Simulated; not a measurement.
# Y (P6_3/mmc): notebook

Runs on Y. Level: PBEsol. Tasks: relaxation of cell and atoms.

All numbers are computed with an electronic-structure code; they aren't measurements. Logs are shortened: lines on timing, memory, paths and dates and some standing lists are left out, and cuts for length are marked.

### 1 The structure

The structure is hexagonal, space group P6_3/mmc (No. 194). Conventional cell: a = 3.647 Å, b = 3.647 Å, c = 5.731 Å, α = 90.00°, β = 90.00°, γ = 120.00°. Around Y (site symmetry -6m2) lie 12 Y at 3.56 to 3.65 Å.

### 2 Relaxation of cell and atoms, PBEsol, target pressure 5 GPa, at which the enthalpy is minimised

Input file input.yaml:

```yaml
crystal:
  lattice:
    - [3.6474, 0.0, 0.0]
    - [-1.8237, 3.1587410578, 0.0]
    - [0.0, 0.0, 5.7306]
  atoms:
    - { symbol: "Y", position: [0.6666666667, 0.3333333333, 0.75] }
    - { symbol: "Y", position: [0.3333333333, 0.6666666667, 0.25] }
kpoints:
  mp_grid: { grid: [8, 8, 5] }
scf:
  occupations: { method: fermi_dirac, width: 0.05 }
hamiltonian:
  xc: pbesol
  pseudopotentials: { kind: all_electron, lapw: { basis_error: 0.001 } }
output:
  forces: true
  stress: true
relax:
  f_tol: 0.02
  max_steps: 60
  cell: { p_target: 5 }
```

Potentials or basis: all-electron LAPW, scalar-relativistic.

Command:

```sh
dft run input.yaml --threads 1 --pin off --max-ram 3072MiB --backend cpu --events-out ev --progress --plain --runs-dir out
```

The program printed:

```text
Warning: RAYON_NUM_THREADS=1 ignored (pool sized by the plan → 1); use --threads N
The last accepted step is kept in <dir> (removed where the run ends without a failure and the disk answers)
LAPW: plane waves up to 6.067 Å⁻¹, error target 1.0e-3 eV per atom; small_component_spin mean_spin; Y in spheres of 1.725 Å, 21 of its electrons in bands, Dirac shells [] (how accurate: hamiltonian.pseudopotentials.lapw.basis_error, Limitations)
Engine: dft, x86_64-unknown-linux-gnu
Pseudopotentials: kind: all_electron
Pseudopotential: Y, LAPW, valence charge 21, lapw/all_electron/scalar/gaussian/Y, Koelling and Harmon's equation, gaussian nucleus
Functional definition: PBEsol
  exchange = pbesol_x
  correlation = pbesol_c
Crystal: 2 atoms, lattice volume = 66.023 Å³
Basis set: ecut = 140.24258644151843 eV, 251 PW (Γ), exchange–correlation at level 2
Bands: 26, of which v1, the nominal top of the filled ones, is band 21 counted from 1 (20 counted from 0)
Symmetry: 24 space group operations
Space group: P63/mmc (ITA 194), of the structure as read, at distance tolerance 4.0e-5 Å
k-points: 30 of 320
Non-local potential: Y, projectors of the file, none
Initial density: superposition of atomic densities (chi_scale 0.1, normalization cell)
Initial wavefunctions: plane waves of lowest kinetic energy (no species holds an atomic orbital)
Functional: x = pbesol(κ = 0.804, μ = 0.12345679012345678), c = pbesol(β = 0.046)
iter 1 solved again at ethr=1.73e-4 eV; its pass at ethr=1.00e-1 eV (dr2=7.27e-2 eV) is discarded
SCF iter   1: F=—  HF=-184131.514288 eV  |F-HF|=—  |Δ(HF+E_count)|=         —  Δρ=9.67e-3  dr2=7.31e-2  ethr=1.73e-4  ⟨swp⟩=2.9  Hψ=4864  notcnv=0
preconditioner: auto → Kerker (q_TF=auto, 2.530 Å⁻¹)  [metal: Δε(μ)=0.027 eV  Ē_g=2.993 eV  σ=0.050 eV  W_gap=0.13  n_scr=22 (ndim 8)  ℏωp=11.2 eV  f_vac=0.000  D(μ)=5.06/eV (n_scr^D=54)]
SCF iter   2: F=—  HF=-184131.463571 eV  |F-HF|=—  |Δ(HF+E_count)|=   5.07e-2  Δρ=6.19e-3  dr2=3.29e-2  ethr=1.73e-4  ⟨swp⟩=2.0  Hψ=2523  notcnv=0
SCF iter   3: F=—  HF=-184131.459357 eV  |F-HF|=—  |Δ(HF+E_count)|=   4.21e-3  Δρ=3.18e-3  dr2=9.84e-3  ethr=7.84e-5  ⟨swp⟩=2.0  Hψ=2446  notcnv=0
SCF iter   4: F=—  HF=-184131.459554 eV  |F-HF|=—  |Δ(HF+E_count)|=   1.97e-4  Δρ=1.01e-3  dr2=1.16e-3  ethr=2.34e-5  ⟨swp⟩=2.0  Hψ=2445  notcnv=0
iter 5 solved again at ethr=2.09e-7 eV; its pass at ethr=2.76e-6 eV (dr2=8.79e-5 eV) is discarded
SCF iter   5: F=—  HF=-184131.459487 eV  |F-HF|=—  |Δ(HF+E_count)|=   6.65e-5  Δρ=2.99e-4  dr2=8.79e-5  ethr=2.09e-7  ⟨swp⟩=2.0  Hψ=4052  notcnv=0
SCF iter   6: F=—  HF=-184131.459485 eV  |F-HF|=—  |Δ(HF+E_count)|=   2.34e-6  Δρ=1.15e-4  dr2=1.22e-5  ethr=2.09e-7  ⟨swp⟩=2.0  Hψ=2446  notcnv=0
SCF iter   7: F=—  HF=-184131.459484 eV  |F-HF|=—  |Δ(HF+E_count)|=   6.40e-7  Δρ=1.38e-5  dr2=1.66e-7  ethr=2.90e-8  ⟨swp⟩=2.0  Hψ=2446  notcnv=0
SCF iter   8: F=-184131.459484 eV  HF=-184131.459484 eV  |F-HF|=4.13e-9  |Δ(HF+E_count)|=   9.31e-9  Δρ=4.34e-6  dr2=1.73e-8  ethr=3.96e-10  ⟨swp⟩=2.7  Hψ=2475  notcnv=0
SCF 1 converged in 8 iterations: F = -184131.459484 eV  dr2 = 1.73e-8
relax step   1: F+E_penalty+E_count = -184131.45948435 eV  Δ(F+E_penalty+E_count) = +0.000e0 eV  max|allowed force component| = 1.295e-16 eV/Å  Δτ_max = 0.0000 Å  P = -2.028 GPa  Ω = 66.023 Å³  (8 SCF iters, accepted)
Crystal: 2 atoms, lattice volume = 57.348 Å³
Basis set: ecut = 154.05236436834724 eV, 251 PW (Γ), exchange–correlation at level 2
Initial density: handed on by an earlier stage of this run
Initial wavefunctions: those handed on with the density
iter 1 solved again at ethr=3.42e-6 eV; its pass at ethr=1.00e-1 eV (dr2=1.44e-3 eV) is discarded
SCF iter   1: F=—  HF=-184131.417500 eV  |F-HF|=—  |Δ(HF+E_count)|=         —  Δρ=1.64e-3  dr2=1.52e-3  ethr=3.42e-6  ⟨swp⟩=3.8  Hψ=4417  notcnv=0
preconditioner: auto → Kerker (q_TF=auto, 2.590 Å⁻¹)  [metal: Δε(μ)=0.014 eV  Ē_g=3.165 eV  σ=0.050 eV  W_gap=0.07  n_scr=22 (ndim 8)  ℏωp=12.0 eV  f_vac=0.000  D(μ)=4.79/eV (n_scr^D=54)]
SCF iter   2: F=—  HF=-184131.416941 eV  |F-HF|=—  |Δ(HF+E_count)|=   5.59e-4  Δρ=1.03e-3  dr2=6.91e-4  ethr=3.42e-6  ⟨swp⟩=2.0  Hψ=2447  notcnv=0
SCF iter   3: F=—  HF=-184131.416844 eV  |F-HF|=—  |Δ(HF+E_count)|=   9.75e-5  Δρ=3.97e-4  dr2=1.37e-4  ethr=1.64e-6  ⟨swp⟩=2.0  Hψ=2446  notcnv=0
SCF iter   4: F=—  HF=-184131.416844 eV  |F-HF|=—  |Δ(HF+E_count)|=   6.72e-7  Δρ=1.61e-4  dr2=2.45e-5  ethr=3.26e-7  ⟨swp⟩=2.0  Hψ=2446  notcnv=0
iter 5 solved again at ethr=2.51e-9 eV; its pass at ethr=5.84e-8 eV (dr2=1.06e-6 eV) is discarded
SCF iter   5: F=—  HF=-184131.416846 eV  |F-HF|=—  |Δ(HF+E_count)|=   1.62e-6  Δρ=3.85e-5  dr2=1.06e-6  ethr=2.51e-9  ⟨swp⟩=2.0  Hψ=4052  notcnv=0
SCF iter   6: F=—  HF=-184131.416845 eV  |F-HF|=—  |Δ(HF+E_count)|=   6.66e-7  Δρ=1.62e-5  dr2=1.36e-7  ethr=2.51e-9  ⟨swp⟩=2.0  Hψ=2446  notcnv=0
SCF iter   7: F=-184131.416845 eV  HF=-184131.416845 eV  |F-HF|=3.78e-10  |Δ(HF+E_count)|=   4.74e-9  Δρ=2.15e-6  dr2=3.07e-9  ethr=3.24e-10  ⟨swp⟩=2.0  Hψ=2446  notcnv=0
SCF 2 converged in 7 iterations: F = -184131.416845 eV  dr2 = 3.07e-9
relax step   2: F+E_penalty+E_count = -184131.41684514 eV  Δ(F+E_penalty+E_count) = +4.264e-2 eV  max|allowed force component| = 3.146e-16 eV/Å  Δτ_max = 0.0000 Å  P = +4.120 GPa  Ω = 57.348 Å³  (7 SCF iters, accepted)
Crystal: 2 atoms, lattice volume = 56.273 Å³
Basis set: ecut = 156.00661541673446 eV, 251 PW (Γ), exchange–correlation at level 2
iter 1 solved again at ethr=6.47e-8 eV; its pass at ethr=1.00e-1 eV (dr2=2.72e-5 eV) is discarded
SCF iter   1: F=—  HF=-184131.386423 eV  |F-HF|=—  |Δ(HF+E_count)|=         —  Δρ=2.41e-4  dr2=2.94e-5  ethr=6.47e-8  ⟨swp⟩=5.1  Hψ=4684  notcnv=0
preconditioner: auto → Kerker (q_TF=auto, 2.598 Å⁻¹)  [metal: Δε(μ)=0.026 eV  Ē_g=3.209 eV  σ=0.050 eV  W_gap=0.13  n_scr=22 (ndim 8)  ℏωp=12.1 eV  f_vac=0.000  D(μ)=4.54/eV (n_scr^D=54)]
SCF iter   2: F=—  HF=-184131.386422 eV  |F-HF|=—  |Δ(HF+E_count)|=   4.31e-7  Δρ=1.58e-4  dr2=1.45e-5  ethr=6.47e-8  ⟨swp⟩=2.0  Hψ=2447  notcnv=0
SCF iter   3: F=—  HF=-184131.386422 eV  |F-HF|=—  |Δ(HF+E_count)|=   1.95e-7  Δρ=4.93e-5  dr2=2.00e-6  ethr=3.45e-8  ⟨swp⟩=2.0  Hψ=2447  notcnv=0
iter 4 solved again at ethr=1.81e-10 eV; its pass at ethr=4.77e-9 eV (dr2=7.61e-8 eV) is discarded
SCF iter   4: F=-184131.386422 eV  HF=-184131.386422 eV  |F-HF|=2.91e-10  |Δ(HF+E_count)|=   2.53e-7  Δρ=9.99e-6  dr2=7.59e-8  ethr=1.81e-10  ⟨swp⟩=2.0  Hψ=4054  notcnv=0
SCF 3 converged in 4 iterations: F = -184131.386422 eV  dr2 = 7.59e-8
relax step   3: F+E_penalty+E_count = -184131.38642229 eV  Δ(F+E_penalty+E_count) = +3.042e-2 eV  max|allowed force component| = 2.128e-16 eV/Å  Δτ_max = 0.0000 Å  P = +5.105 GPa  Ω = 56.273 Å³  (4 SCF iters, accepted)
Crystal: 2 atoms, lattice volume = 56.353 Å³
Basis set: ecut = 155.85949316580093 eV, 251 PW (Γ), exchange–correlation at level 2
iter 1 solved again at ethr=1.02e-8 eV; its pass at ethr=1.00e-1 eV (dr2=4.30e-6 eV) is discarded
SCF iter   1: F=—  HF=-184131.389036 eV  |F-HF|=—  |Δ(HF+E_count)|=         —  Δρ=5.82e-5  dr2=1.97e-6  ethr=1.02e-8  ⟨swp⟩=5.6  Hψ=4660  notcnv=0
preconditioner: auto → Kerker (q_TF=auto, 2.598 Å⁻¹)  [metal: Δε(μ)=0.023 eV  Ē_g=3.207 eV  σ=0.050 eV  W_gap=0.11  n_scr=22 (ndim 8)  ℏωp=12.1 eV  f_vac=0.000  D(μ)=4.51/eV (n_scr^D=42)]
SCF iter   2: F=—  HF=-184131.389037 eV  |F-HF|=—  |Δ(HF+E_count)|=   7.04e-7  Δρ=3.69e-5  dr2=8.21e-7  ethr=4.69e-9  ⟨swp⟩=2.0  Hψ=2447  notcnv=0
iter 3 solved again at ethr=1.45e-10 eV; its pass at ethr=1.95e-9 eV (dr2=6.08e-8 eV) is discarded
SCF iter   3: F=-184131.389037 eV  HF=-184131.389037 eV  |F-HF|=6.78e-9  |Δ(HF+E_count)|=   5.36e-8  Δρ=9.16e-6  dr2=6.06e-8  ethr=1.45e-10  ⟨swp⟩=2.0  Hψ=4065  notcnv=0
SCF 4 converged in 3 iterations: F = -184131.389037 eV  dr2 = 6.06e-8
relax step   4: F+E_penalty+E_count = -184131.38903667 eV  Δ(F+E_penalty+E_count) = -2.614e-3 eV  max|allowed force component| = 3.238e-17 eV/Å  Δτ_max = 0.0000 Å  P = +5.017 GPa  Ω = 56.353 Å³  (3 SCF iters, accepted)
Crystal: 2 atoms, lattice volume = 56.366 Å³
Basis set: ecut = 155.83654486215536 eV, 251 PW (Γ), exchange–correlation at level 2
iter 1 solved again at ethr=2.41e-9 eV; its pass at ethr=1.00e-1 eV (dr2=1.01e-6 eV) is discarded
SCF iter   1: F=—  HF=-184131.389437 eV  |F-HF|=—  |Δ(HF+E_count)|=         —  Δρ=3.84e-5  dr2=8.84e-7  ethr=2.41e-9  ⟨swp⟩=5.6  Hψ=4658  notcnv=0
preconditioner: auto → Kerker (q_TF=auto, 2.598 Å⁻¹)  [metal: Δε(μ)=0.021 eV  Ē_g=3.206 eV  σ=0.050 eV  W_gap=0.10  n_scr=22 (ndim 8)  ℏωp=12.1 eV  f_vac=0.000  D(μ)=4.49/eV (n_scr^D=42)]
SCF iter   2: F=—  HF=-184131.389438 eV  |F-HF|=—  |Δ(HF+E_count)|=   8.38e-7  Δρ=2.47e-5  dr2=3.84e-7  ethr=2.10e-9  ⟨swp⟩=2.0  Hψ=2447  notcnv=0
iter 3 solved again at ethr=6.49e-11 eV; its pass at ethr=9.14e-10 eV (dr2=2.72e-8 eV) is discarded
SCF iter   3: F=-184131.389438 eV  HF=-184131.389438 eV  |F-HF|=4.34e-9  |Δ(HF+E_count)|=   3.38e-8  Δρ=5.99e-6  dr2=2.71e-8  ethr=6.49e-11  ⟨swp⟩=2.0  Hψ=4062  notcnv=0
SCF 5 converged in 3 iterations: F = -184131.389438 eV  dr2 = 2.71e-8
relax step   5: F+E_penalty+E_count = -184131.38943827 eV  Δ(F+E_penalty+E_count) = -4.016e-4 eV  max|allowed force component| = 3.932e-16 eV/Å  Δτ_max = 0.0000 Å  P = +5.000 GPa  Ω = 56.366 Å³  (3 SCF iters, accepted)
iter 1 solved again at ethr=5.44e-11 eV; its pass at ethr=1.00e-1 eV (dr2=2.28e-8 eV) is discarded
SCF iter   1: F=—  HF=-184131.389438 eV  |F-HF|=—  |Δ(HF+E_count)|=         —  Δρ=5.60e-6  dr2=2.32e-8  ethr=5.44e-11  ⟨swp⟩=3.7  Hψ=4305  notcnv=0  reapply=3
SCF iter   2: F=-184131.389439 eV  HF=-184131.389439 eV  |F-HF|=2.33e-9  |Δ(HF+E_count)|=   9.08e-7  Δρ=3.89e-6  dr2=1.19e-8  ethr=5.44e-11  ⟨swp⟩=3.0  Hψ=2514  notcnv=0
SCF 6 converged in 2 iterations: F = -184131.389439 eV  dr2 = 1.19e-8
relax step   6: F+E_penalty+E_count = -184131.38943902 eV  Δ(F+E_penalty+E_count) = -7.513e-7 eV  max|allowed force component| = 3.978e-16 eV/Å  Δτ_max = 0.0000 Å  P = +5.000 GPa  Ω = 56.366 Å³  stress off target by 2.90e-4 GPa  SCF on the basis re-selected at this cell (its energy is not comparable with the rows above)  (2 SCF iters)
basis re-selected at this cell: Δ(F+E_penalty+E_count) = -7.513e-7 eV, ΔP = -0.000 GPa vs the last step (what re-selecting the basis moved, after the strain that the cell walked since its last selection, with what the two solves' SCF thresholds leave and, on support functions, any second-order correction that the steps lacked; it is no measure of the basis error at this ecutwfc). This SCF's stress stands 2.90e-4 GPa from its target on what of the cell is left free (relax.cell.stress_tol is 5.00e-2 GPa) and its largest allowed force component is 3.98e-16 eV/Å (relax.f_tol is 2.00e-2 eV/Å): within both
SCF converged after 2 iterations
Free energy (F): -184131.389439 eV
Harris-Foulkes:  -184131.389439 eV  (|F-HF|=2.33e-9)
Internal energy: -184131.353986 eV  (E = F + TS)
E sigma→0 (E₀):  -184131.371712 eV
Entropy (-TS):   -0.035453 eV (-17.727 meV/atom)
Fermi energy:    12.741608 eV
--- Per-component energies (eV) ---
  E_band       = -2808.772175
  E_kinetic    = 189877.895951
  E_xc         = -5863.149931
  E_electrostatic = -368146.100006  (all electrons and nuclei)
  E_smearing   = -0.035453  (= −TS)
  E_closure    = 0.000000  (closes the sum)
  E_atoms      = -184121.560949  (free atoms, spherical and without spin; not in F)
  Σ components = -184131.389439   (vs F -184131.389439, Δ=0.00e0)
  Basis errors (estimates in eV, not in F): energy 1.6e-4 per atom: plane waves 1.3e-4 (7.2e-5 summed), levels above the bands 8.3e-21, relativity 1.5e-8, radial functions 2.4e-5, core shells 9.4e-7; eigenvalues (radial functions only) 4.7e-7; not estimated: angular momenta, meshes, grids; target (lapw.basis_error) 1.0e-3; muffin-tin radii Y 1.636 Å
--- Forces (eV/Å), atoms counted from 1 ---
  atom   1  Y      0.00000000     0.00000000     0.00000000
  atom   2  Y      0.00000000    -0.00000000    -0.00000000
  max |Σ_I F_I| component: 1.85e-17 eV/Å
--- Stress (GPa, compression-positive) ---
        5.000290       0.000000      -0.000000
        0.000000       5.000290      -0.000000
       -0.000000       0.000000       5.000229
  P = ⅓ Tr σ = 5.0003 GPa (50.003 kbar)
--- Relaxed structure (5 steps of the walk, 5 accepted, 1 SCFs on fresh bases) ---
  F+E_penalty+E_count = -184131.38943902 eV   max|allowed force component| = 3.978e-16 eV/Å   (the final SCF, on the basis selected at the relaxed cell)
  cell:  # Å, volume = 56.3655 Å³
    - [3.4547482658985786, 3.707803930072575e-33, 0.0]
    - [-1.7273741329492893, 2.9918997619484062, -5.916672864297334e-18]
    - [-1.8204698211012186e-34, -1.073405033711559e-17, 5.453181730119299]
  atoms:
    - { symbol: Y, position: [0.6666666666666666, 0.3333333333333333, 0.7500000000000001] }
    - { symbol: Y, position: [0.3333333333333333, 0.6666666666666666, 0.25] }
```

It used 42 s of CPU time on 1 thread of Intel(R) Xeon(R) Processor @ 2.50GHz (Skylake/Cascade Lake), with other jobs on the host, which was overloaded at the time.

Results:

```
Free energy                                            : -184131.3894 eV
Relaxed volume                                         : 28.18 Å³/atom
Relaxed cell                                           : a = 3.455 Å, b = 3.455 Å, c = 5.453 Å, α = 90.00°, β = 90.00°, γ = 120.00°
Space group after relaxing (to 0.05 Å)                 : P6_3/mmc (No. 194)
Energy change on relaxing (the enthalpy is what falls) : +35.0 meV/atom
Ionic steps                                            : 6
Pressure after relaxing                                : 5.0 GPa
```

Step by step:
```csv
step,energy change (eV),largest force (eV/Å),volume (Å³)
1,0.0000,0.0000,66.02
2,0.0426,0.0000,57.35
3,0.0731,0.0000,56.27
4,0.0704,0.0000,56.35
5,0.0700,0.0000,56.37
6,0.0700,0.0000,56.37
```

Final structure:
```
CELL_PARAMETERS angstrom
3.45475 0.00000 0.00000
-1.72737 2.99190 0.00000
0.00000 0.00000 5.45318
ATOMIC_POSITIONS crystal
Y 0.66667 0.33333 0.75000
Y 0.33333 0.66667 0.25000
```

### 3 Relaxation of cell and atoms, PBEsol, target pressure 10 GPa, at which the enthalpy is minimised

Changes to input.yaml since step 2:

```diff
@@ -21,2 +21,2 @@
   max_steps: 60
-  cell: { p_target: 5 }
+  cell: { p_target: 10 }
```

Potentials or basis: all-electron LAPW, scalar-relativistic.

Command:

```sh
dft run input.yaml --threads 1 --pin off --max-ram 3072MiB --backend cpu --events-out ev --progress --plain --runs-dir out
```

It used 45 s of CPU time on 1 thread of Intel(R) Xeon(R) Processor @ 2.50GHz (Skylake/Cascade Lake), on a shared host, which was overloaded at the time.

The run converged. Its results:

| Property | Result |
| --- | --- |
| Free energy | -184131.1911 eV |
| Relaxed volume | 26.02 Å³/atom |
| Relaxed cell | a = 3.361 Å, b = 3.361 Å, c = 5.319 Å, α = 90.00°, β = 90.00°, γ = 120.00° |
| Space group after relaxing (to 0.05 Å) | P6_3/mmc (No. 194) |
| Energy change on relaxing (the enthalpy is what falls) | +134.2 meV/atom |
| Ionic steps | 6 |
| Pressure after relaxing | 10.0 GPa |

The path:
```
step  energy change (eV)  largest force (eV/Å)  volume (Å³)
   1              0.0000                0.0000        66.02
   2              0.0492                0.0000        57.09
   3              0.3414                0.0000        50.96
   4              0.2624                0.0000        52.15
   5              0.2684                0.0000        52.05
   6              0.2684                0.0000        52.05
```

Final structure:
```yaml
crystal:
  lattice:
    - [3.36135, 0.00000, 0.00000]
    - [-1.68068, 2.91102, 0.00000]
    - [0.00000, 0.00000, 5.31926]
  atoms:
    - { symbol: Y, position: [0.66667, 0.33333, 0.75000] }
    - { symbol: Y, position: [0.33333, 0.66667, 0.25000] }
```

Caveat: the volume moved by over 15 %.

(Continued in part 2 of 2.)
